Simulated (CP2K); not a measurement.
Crystal: CuAu.

```xyz
2
Lattice="4.5707 0.0000 0.0000 3.6595 2.7385 0.0000 3.6595 1.2177 2.4529" Properties=species:S:1:pos:R:3 pbc="T T T"
Au    0.0000    0.0000    0.0000
Cu    5.9449    1.9781    1.2264
```

The cell comes from a database or a generator and needn't be the stable form of this composition.

* Program: CP2K 2026.2
* Task: single point
* Functional: PBE
* Potentials or basis: POTENTIAL_UZH Au GTH-PBE-q11, Cu GTH-PBE-q11; TZVP-MOLOPT-PBE-GTH basis
* Density cutoff: 6803 eV
* k mesh: 11 × 11 × 11
* Occupations: fermi-dirac, width 0.05 eV
* Spin: no spin polarisation

On this cell: pressure 2.8 GPa; largest force under 0.003 eV/Å; band gap on the k mesh none (metal or under the smearing width).

The same run follows on a disturbed copy (atoms moved at random, drawn with an rms of 0.05 Å):

```
CELL_PARAMETERS angstrom
4.57073 0.00000 0.00000
3.65953 2.73850 0.00000
3.65953 1.21766 2.45289
ATOMIC_POSITIONS crystal
Au 0.99828 0.01213 0.98768
Cu 0.50074 0.50143 0.49993
```

Q: What changes?

A: The energy (extrapolated to zero smearing) moves by +1.2 meV/atom; pressure 2.9 GPa; largest force 0.155 eV/Å; band gap on the k mesh none (metal or under the smearing width).

Forces on the atoms (eV/Å):
```
Au   0.131  0.001  0.084
Cu  -0.128  0.000 -0.083
```

Stress tensor (GPa, compression positive):
```
3.70 0.37 0.30
0.37 2.55 0.07
0.30 0.07 2.45
```

Caveats: the basis of atomic orbitals isn't converged, which shifts pressures, moduli and gaps.

Run times: of two timed runs behind this (PBE single point; inputs of 2 atoms), the shorter took 6.4 min of wall time and the longer 13 min, on one thread of AMD EPYC 7R43 (Zen 3) or AMD EPYC 9R45 (Zen 5). Launch command: `OMP_NUM_THREADS=1 cp2k.psmp -i cuau_scf.inp -o cuau_scf.out`. The hosts were shared with other jobs, which can slow a run.
